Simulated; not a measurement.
NbRu:

```
Ru Nb
1.0
     3.00000    0.00000    0.00000
     0.00000    3.00000    0.00000
     0.00000    0.00000    3.38000
Ru Nb
1 1
Direct
  0.50000 0.50000 0.50000
  0.00000 0.00000 0.00000
```

Program: an electronic-structure code. Alike in all runs: task band structure; potentials or basis all-electron LAPW, scalar-relativistic; no spin polarisation; cell as given; k mesh 9 × 9 × 8; cutoff (eV) 256; smearing fermi-dirac 0.05 eV; basis error allowed 0.001 eV/atom.

Question: Order these runs on this cell by their pressure, lowest first.
A. level PBEsol
B. level LDA
C. level PBE

Answer: B (-0.4 GPa), A (4.6 GPa), C (12.9 GPa).

Time and hardware: 3 timed runs behind this (inputs of 2 atoms) took 64 to 84 s of wall time each, on one thread of Intel Xeon at 2.5 GHz (Skylake/Cascade Lake). The hosts were shared, so the times are rough. The program was a development build.
